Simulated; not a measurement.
Set up this calculation, as the native input.

```
Task                : single point
Functional          : PBE
Potentials or basis : built-in PAW
Cutoff              : 420 eV (not typed: the program's choice for these potentials)
k mesh              : 13 × 8 × 4
Occupations         : fermi-dirac, width 0.05 eV
Spin                : no spin polarisation
```

Crystal: Te2W.

```xyz
12
Lattice="3.4960 0.0000 0.0000 0.0000 6.2820 0.0000 0.0000 0.0000 14.0700" Properties=species:S:1:pos:R:3 pbc="T T T"
W     0.0000    5.6569    7.0350
W     1.7480    0.6251    0.0000
W     1.7480    3.4011    7.2446
W     0.0000    2.8809    0.2096
Te    1.7480    5.0269    5.0652
Te    0.0000    1.2551   12.1002
Te    0.0000    5.3504    1.5575
Te    1.7480    0.9316    8.5925
Te    1.7480    2.2358    2.1823
Te    0.0000    4.0462    9.2173
Te    0.0000    1.8475    5.6772
Te    1.7480    4.4345   12.7122
```

These files were run (other wordings do the same):

input.yaml

```yaml
crystal:
  lattice:
    - [3.496, 0.0, 0.0]
    - [0.0, 6.282, 0.0]
    - [0.0, 0.0, 14.07]
  atoms:
    - { symbol: W, position: [0.0, 0.9005, 0.5] }
    - { symbol: W, position: [0.5, 0.0995, 0.0] }
    - { symbol: W, position: [0.5, 0.5414, 0.5149] }
    - { symbol: W, position: [0.0, 0.4586, 0.0149] }
    - { symbol: Te, position: [0.5, 0.8002, 0.36] }
    - { symbol: Te, position: [0.0, 0.1998, 0.86] }
    - { symbol: Te, position: [0.0, 0.8517, 0.1107] }
    - { symbol: Te, position: [0.5, 0.1483, 0.6107] }
    - { symbol: Te, position: [0.5, 0.3559, 0.1551] }
    - { symbol: Te, position: [0.0, 0.6441, 0.6551] }
    - { symbol: Te, position: [0.0, 0.2941, 0.4035] }
    - { symbol: Te, position: [0.5, 0.7059, 0.9035] }
hamiltonian:
  xc: pbe
  pseudopotentials: { kind: paw }
kpoints:
  mp_grid: { grid: [13, 8, 4] }
scf:
  occupations: { method: fermi_dirac, width: 0.05 }
output:
  forces: true
  stress: true
  eigenvalues: true
```

Potentials or basis: built-in PAW.

The run is started by

```sh
$ dft run input.yaml --threads 2 --pin off --max-ram 5120MiB --backend cpu --events-out ev --progress --plain --runs-dir out
```

Results of the run:

```json
{"Pressure": "2.5 GPa", "Largest force": "0.222 eV/Å", "Band gap on the k mesh": "none (metal or under the smearing width)"}
```

Caveat: this functional lacks dispersion, which binds the layers, so the pressure and a relaxed spacing across them are unreliable.

Wall time 3.4 min on 2 threads of Arm Neoverse V1 (shared host), peak memory 2.3 GiB.
